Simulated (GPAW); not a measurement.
Wanted: an ASE script for a GPAW 26.7.0 run.

```
Task                : equation of state
Functional          : vdW-DF2
Potentials or basis : GPAW PAW data sets (gpaw-data 1.2.1)
Cutoff              : 800 eV
Basis               : pw
k mesh              : 5 × 5 × 5
Occupations         : fermi-dirac, width 0.05 eV
Spin                : collinear spin, ferromagnetic start
Starting moments    : [7.0, 0.0, 0.0, 0.0, 0.0] μB
Maxiter             : 150
Eos scales          : [0.94, 0.96, 0.98, 1.0, 1.02, 1.04, 1.06]
```

The structure of GdAlO3 lies in GdAlO3.cif:

```cif
data_GdAlO3
_cell_length_a 3.73532800
_cell_length_b 3.73532800
_cell_length_c 3.73532800
_cell_angle_alpha 90.00000000
_cell_angle_beta 90.00000000
_cell_angle_gamma 90.00000000
_space_group_name_H-M_alt 'P1'
_space_group_name_Hall 'P 1'
_space_group_IT_number 1
loop_
_space_group_symop_operation_xyz
'x,y,z'
loop_
_atom_site_label
_atom_site_type_symbol
_atom_site_symmetry_multiplicity
_atom_site_Wyckoff_symbol
_atom_site_fract_x
_atom_site_fract_y
_atom_site_fract_z
_atom_site_occupancy
Gd1 Gd 1 a 0.0000000000 0.0000000000 0.0000000000 1
Al1 Al 1 a 0.5000000000 0.5000000000 0.5000000000 1
O1 O 1 a 0.5000000000 0.5000000000 0.0000000000 1
O2 O 1 a 0.5000000000 0.0000000000 0.5000000000 1
O3 O 1 a 0.0000000000 0.5000000000 0.5000000000 1
```

The cell comes from a database or a generator and needn't be the stable form of this composition.

These files were run (other wordings do the same):

run.py

```python
from ase.eos import EquationOfState
from ase.io import Trajectory, read
from ase.units import GPa
from gpaw import GPAW, PW

atoms = read('GdAlO3.cif')
atoms.set_initial_magnetic_moments([7.0, 0.0, 0.0, 0.0, 0.0])

traj = Trajectory('eos.traj', 'w')
volumes, energies = [], []
for x in [0.94, 0.96, 0.98, 1.0, 1.02, 1.04, 1.06]:
    a = atoms.copy()
    a.set_cell(atoms.cell * x**(1 / 3), scale_atoms=True)
    calc = GPAW(mode=PW(800),
                xc={'name': 'vdW-DF2', 'backend': 'libvdwxc'},
                kpts={'size': (5, 5, 5), 'gamma': True},
                occupations={'name': 'fermi-dirac', 'width': 0.05},
                nbands=38,
                convergence={'density': 1e-05, 'energy': 1e-05},
                maxiter=150,
                txt=f'eos-{x:.2f}.txt')
    a.calc = calc
    energies.append(a.get_potential_energy(force_consistent=True))
    volumes.append(a.get_volume())
    calc.write(f'eos-{x:.2f}.gpw')
    traj.write(a)
    print(f'{x:.2f} {volumes[-1]:10.4f} A^3 {energies[-1]:14.6f} eV', flush=True)

v0, e0, B = EquationOfState(volumes, energies, eos='birchmurnaghan').fit()
print(f'V0 = {v0:.4f} A^3, E0 = {e0:.6f} eV, B0 = {B / GPa:.2f} GPa')
```

Potentials or basis: GPAW PAW data sets (gpaw-data 1.2.1), pw.

Command:

```console
$ OMP_NUM_THREADS=1 python run.py
```

Results of the run:

The equilibrium volume is 10.93 Å³/atom. The bulk modulus is 186 GPa. The pressure derivative of the bulk modulus is 4.7.

Caveat: one-centre terms of the f shell are cut off; the PAW data sets were made with another functional, which shifts forces and pressure a little; without U or exact exchange the f levels are misplaced, which can close gaps and shift moments and volumes.

It took 7.6 min on 1 thread of Arm Neoverse V1, on a shared host, peak memory 0.6 GiB.
